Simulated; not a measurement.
Crystal: Cu2As.

```
CELL_PARAMETERS angstrom
3.78800 0.00000 0.00000
0.00000 3.78800 0.00000
0.00000 0.00000 5.94200
ATOMIC_POSITIONS crystal
As 0.50000 0.00000 0.29100
As 0.00000 0.50000 0.70900
Cu 0.50000 0.00000 0.69700
Cu 0.00000 0.50000 0.30300
Cu 0.50000 0.50000 0.00000
Cu 0.00000 0.00000 0.00000
```

* Program: an electronic-structure code
* Task: single point
* Functional: PBE
* Potentials or basis: built-in PAW
* Cutoff: 420 eV (not typed: the program's choice for these potentials)
* k mesh: 7 × 7 × 5
* Occupations: fermi-dirac, width 0.05 eV
* Spin: no spin polarisation

On this cell: pressure 1.5 GPa; largest force 0.179 eV/Å; band gap on the k mesh none (metal or under the smearing width).

The same run follows on a disturbed copy (atoms moved at random, drawn with an rms of 0.05 Å):

```
CELL_PARAMETERS angstrom
3.78800 0.00000 0.00000
0.00000 3.78800 0.00000
0.00000 0.00000 5.94200
ATOMIC_POSITIONS crystal
As 0.51154 0.01685 0.28992
As 0.00557 0.49998 0.70902
Cu 0.50133 0.00041 0.69798
Cu 0.99756 0.48856 0.30740
Cu 0.48900 0.48614 0.00203
Cu 0.99013 0.99282 0.99725
```

**Question.** What does the disturbed cell give?

**Answer.** The energy (extrapolated to zero smearing) moves by +7.8 meV/atom; pressure 1.9 GPa; largest force 0.512 eV/Å; band gap on the k mesh none (metal or under the smearing width).

Forces on the atoms (eV/Å):
```
As  -0.251 -0.445 -0.039
As  -0.129 -0.013  0.255
Cu  -0.023 -0.070  0.073
Cu   0.059  0.178 -0.312
Cu   0.148  0.364 -0.056
Cu   0.196 -0.015  0.079
```

Stress tensor (GPa, compression positive):
```
 1.89  0.09 -0.05
 0.09  1.80 -0.29
-0.05 -0.29  2.03
```

Timing: of two timed runs behind this (PBE single point; inputs of 6 atoms), the shorter took 6.8 s of wall time and the longer 30 s, on 2 threads of Intel Xeon at 2.7 GHz. Launch command: `dft run input.yaml --threads 2 --pin off --max-ram 5120MiB --backend cpu --events-out ev --progress --plain --runs-dir out`. The hosts were shared, so the times are rough. The program was a development build.
